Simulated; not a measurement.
**Ba2HN: computed properties**

The calculation used an electronic-structure code, DFT PBE, scalar-relativistic, plane waves, PAW.

Plane waves to 420 eV, a k mesh through Γ of 9×9×9 on the computed 4-atom cell and Gaussian smearing (0.02 eV); no spin polarisation.

The structure is relaxed at this level of theory with its symmetry kept.

```yaml
crystal:
  lattice:
    - [2.01128, 1.16121, 6.91282]
    - [-2.01128, 1.16121, 6.91282]
    - [0.00000, -2.32242, 6.91282]
  atoms:
    - { symbol: Ba, position: [0.23915, 0.23915, 0.23915] }
    - { symbol: Ba, position: [0.76085, 0.76085, 0.76085] }
    - { symbol: H, position: [0.00000, 0.00000, 0.00000] }
    - { symbol: N, position: [0.50000, 0.50000, 0.50000] }
```

Question: Formation energy from the elements' standard states (uncorrected)?

Answer: -0.507 eV/atom.

Question: Kohn–Sham band gap?

Answer: 1.11 eV, indirect from (0.250, -0.500, -0.250) to F.

Question: Löwdin character of the top 1 eV of the valence band?

Answer: N 2p 77 %, unprojected 11 %.

Question: Electron masses at the edge by Cartesian direction of the standard setting (m_e; degenerate bands sorted by energy; no spin-orbit coupling)?

Answer: x: 1.0; y: 0.76; z: 0.97.

Question: Hole masses at the edge by Cartesian direction of the standard setting (m_e; degenerate bands sorted by energy; no spin-orbit coupling)?

Answer: x: 1.0; y: 0.84; z: 0.99.

Question: Bulk modulus?

Answer: 33 GPa.

Question: Its pressure derivative?

Answer: 4.0.

Question: Electronic dielectric constant xx, yy, zz of the standard setting (independent particles)?

Answer: 7.1, 7.1, 7.1.

Question: Bader charges (e)?

Answer: Ba (2 in the cell) 1.26, H (1 in the cell) -0.75, N (1 in the cell) -1.76.

Spin-orbit coupling is left out, which matters for the bands of heavy elements. An odd mesh misses points on the zone edge, so a gap read on it can be too wide.

Cost: 12 runs of about 11 core-minutes in all, on Arm Neoverse V2 (shared hosts).